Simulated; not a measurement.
# CuO (Cccm): notebook, part 2 of 2

Earlier steps stand in the parts before.

**4. Relaxation of cell and atoms, PBE0**

input

```
crystal:
  lattice:
    - [1.990968, -2.15355, 0.0]
    - [1.990968, 2.15355, 0.0]
    - [0.0, 0.0, 5.155928]
  atoms:
    - { symbol: Cu, position: [0.5, 0.0, 0.0] }
    - { symbol: Cu, position: [0.0, 0.5, 0.5] }
    - { symbol: O, position: [0.5, 0.5, 0.25] }
    - { symbol: O, position: [0.5, 0.5, 0.75] }
hamiltonian:
  xc: pbe0
  pseudopotentials: { kind: paw }
kpoints:
  mp_grid: { grid: [6, 6, 4] }
scf:
  occupations: { method: fermi_dirac, width: 0.05 }
output:
  forces: true
  stress: true
  eigenvalues: true
relax:
  f_tol: 0.01
  max_steps: 40
  cell: { stress_tol: 0.05 }
```

Potentials or basis: built-in PAW.

Standard output:

```text
GPUs: using 1 of 1 available (devices: 1).
Engine: dft, x86_64-unknown-linux-gnu
Pseudopotentials: kind: paw
Pseudopotential: Cu, paw, valence charge 19, recommended cutoff 420 eV (normal), Cu.paw
Pseudopotential: O, paw, valence charge 6, recommended cutoff 420 eV (normal), O.paw
Functional definition: PBE0
  parameter a = 0.25
  parameter kappa = 0.804
  parameter beta = 0.06672455060314922
  exchange = (1 - a)*pbe_x(kappa = kappa, mu = beta*pi^2/3) + a*exact_x
  correlation = pbe_c(beta = beta)
device memory: the entry about to start is reckoned to put 1.1 GiB on a device that reports 67.5 GiB free (of which the cap on the GPU budget leaves the run 18.0 GiB)
GPU FFT provider: cuFFT
GPU libraries: cuBLAS 13.8.2, cuFFT 12.4.0, cuSOLVER 12.3.4
Crystal: 4 atoms, lattice volume = 44.214 Å³
Basis set: ecut = 420 eV, 841 PW (Γ), exchange–correlation on 40×40×72 points (8 copies of the dense FFT grid, shifted against one another)
[... 510 lines left out ...]
  E_closure    = -0.000000  (closes the sum)
  Σ components = -14379.582528   (vs F -14379.582528, Δ=0.00e0)
--- Forces (eV/Å), atoms counted from 1 ---
  atom   1  Cu     0.00000000     0.00000000     0.00000000
  atom   2  Cu     0.00000000    -0.00000000     0.00000000
  atom   3  O      0.00000000    -0.00000000    -0.00000000
  atom   4  O     -0.00000000     0.00000000     0.00000000
  max |Σ_I F_I| component: 1.16e-25 eV/Å
--- Stress (GPa, compression-positive) ---
        0.021420      -0.000000      -0.000000
       -0.000000      -0.013388       0.000000
       -0.000000       0.000000      -0.000952
  P = ⅓ Tr σ = 0.0024 GPa (0.024 kbar)
--- Band table (eV; the first three rows and the last of 39) ---
  k-point 0: bands = ["-108.4379", "-108.4373", "-64.3264", "-64.3261", "-64.3118", "-64.3027", "-63.9685", "-63.9682", "-11.9727", "-10.5298", "0.8263", "3.6661", "3.7635", "5.0903", "5.5007", "5.6587", "6.0856", "6.1148", "6.3266", "6.4061", "6.4094", "6.4693", "6.9740", "7.2865", "11.9130", "12.1459", "13.3838", "18.1943", "19.9715", "25.6324"]
  k-point 1: bands = ["-108.4378", "-108.4374", "-64.3261", "-64.3259", "-64.3106", "-64.3042", "-63.9684", "-63.9682", "-11.7936", "-10.7821", "1.4717", "3.7275", "3.8016", "4.7379", "5.4553", "5.4949", "5.5039", "5.5198", "6.3397", "6.3975", "6.8500", "6.8527", "7.1599", "7.2282", "11.5948", "11.7827", "14.1571", "17.0272", "21.6447", "25.8208"]
  k-point 2: bands = ["-108.4376", "-108.4376", "-64.3260", "-64.3260", "-64.3076", "-64.3076", "-63.9683", "-63.9683", "-11.3233", "-11.3233", "3.0820", "3.0820", "3.8237", "3.8237", "5.1948", "5.1948", "5.5072", "5.5072", "6.3696", "6.3696", "6.6726", "6.6726", "7.6883", "7.6883", "11.3298", "11.3298", "15.5587", "15.5587", "24.3262", "24.3262"]
  k-point 38: bands = ["-108.4359", "-108.4359", "-64.3398", "-64.3398", "-64.3018", "-64.3018", "-63.9799", "-63.9799", "-10.4952", "-10.4952", "3.2107", "3.2107", "3.3720", "3.3720", "3.8518", "3.8518", "5.7983", "5.7983", "6.2971", "6.2971", "7.1532", "7.1532", "7.6954", "7.6954", "9.9523", "9.9523", "15.9498", "15.9498", "23.2067", "23.2067"]
--- Relaxed structure (6 steps of the walk, 6 accepted, 2 SCFs on fresh bases) ---
  F+E_penalty+E_count = -14379.58252788 eV   max|allowed force component| = 1.527e-16 eV/Å   (the final SCF, on the basis selected at the relaxed cell)
  cell:  # Å, volume = 43.3787 Å³
    - [2.0130189780768233, -2.108679298938216, 3.564769209385604e-18]
    - [2.0130189780768233, 2.108679298938216, -3.564769209385604e-18]
    - [-5.61640778066791e-34, -8.534602577237167e-18, 5.109609587588358]
  atoms:
    - { symbol: Cu, position: [0.5, 7.059216094232555e-37, -4.81482486096809e-35] }
    - { symbol: Cu, position: [-1.0118421731477372e-18, 0.5, 0.5] }
    - { symbol: O, position: [0.5, 0.5, 0.25] }
    - { symbol: O, position: [0.5, 0.5, 0.75] }
```

Run time: 3.2 min. Hardware: 1 × NVIDIA H100 80GB HBM3 with 2 threads of AMD EPYC 7R13 (Zen 3), shared host; peak memory 2.5 GiB.

What came out:

| Item | Value |
| --- | --- |
| Free energy | -14379.5825 eV |
| Relaxed volume | 10.84 Å³/atom |
| Relaxed cell | a = 2.915 Å, b = 2.915 Å, c = 5.110 Å, α = 90.00°, β = 90.00°, γ = 92.66° |
| Space group after relaxing (to 0.05 Å) | Cccm (No. 66) |
| Energy gained by relaxing | 2.8 meV/atom |
| Ionic steps | 8 |
| Pressure after relaxing | 0.0 GPa |
| Band gap on the k mesh | none (metal or under the smearing width) |

Step by step:
```csv
step,energy change (eV),largest force (eV/Å),volume (Å³)
1,0.0000,0.0000,44.21
2,-0.0093,0.0000,43.79
3,-0.0138,0.0000,43.33
4,-0.0139,0.0000,43.38
5,-0.0139,0.0000,43.39
6,-0.0111,0.0000,43.39
7,-0.0112,0.0000,43.38
8,-0.0112,0.0000,43.38
```

Final structure:
```
CELL_PARAMETERS angstrom
2.01302 -2.10868 0.00000
2.01302 2.10868 0.00000
0.00000 0.00000 5.10961
ATOMIC_POSITIONS crystal
Cu 0.50000 0.00000 0.00000
Cu 0.00000 0.50000 0.50000
O 0.50000 0.50000 0.25000
O 0.50000 0.50000 0.75000
```

Caveat: the plane-wave basis is chosen anew once the cell has moved, so the energies of steps on either side of that aren't comparable; the pressure holds a Pulay correction of +0.6 GPa for the finite cutoff; the run has no spin polarisation; the PAW data sets come from PBE, with cores solved anew for the run's functional, which leaves a small shift of forces and pressure.

**5. The runs side by side**

| task | level | cell | gap on the mesh (eV) | pressure (GPa) | relaxed volume (Å³/atom) |
| --- | --- | --- | --- | --- | --- |
| relaxation of cell and atoms | HSE06 | relaxed | none | 0.0 | 10.87 |
| single point | PBE0 | as given | none | -3.4 | - |
| relaxation of cell and atoms | PBE0 | relaxed | none | 0.0 | 10.84 |

Alike in all rows: potentials or basis built-in PAW; no spin polarisation; k mesh 6 × 6 × 4; cutoff (eV) 420; smearing fermi-dirac 0.05 eV.

Caveats: the run has no spin polarisation; the PAW data sets come from PBE, with cores solved anew for the run's functional, which leaves a small shift of forces and pressure; the plane-wave basis is chosen anew once the cell has moved, so the energies of steps on either side of that aren't comparable (some runs); the thresholds are loose for stress (some runs).

Total energies depend on the potentials used, so only differences within one code and one set of settings carry meaning.
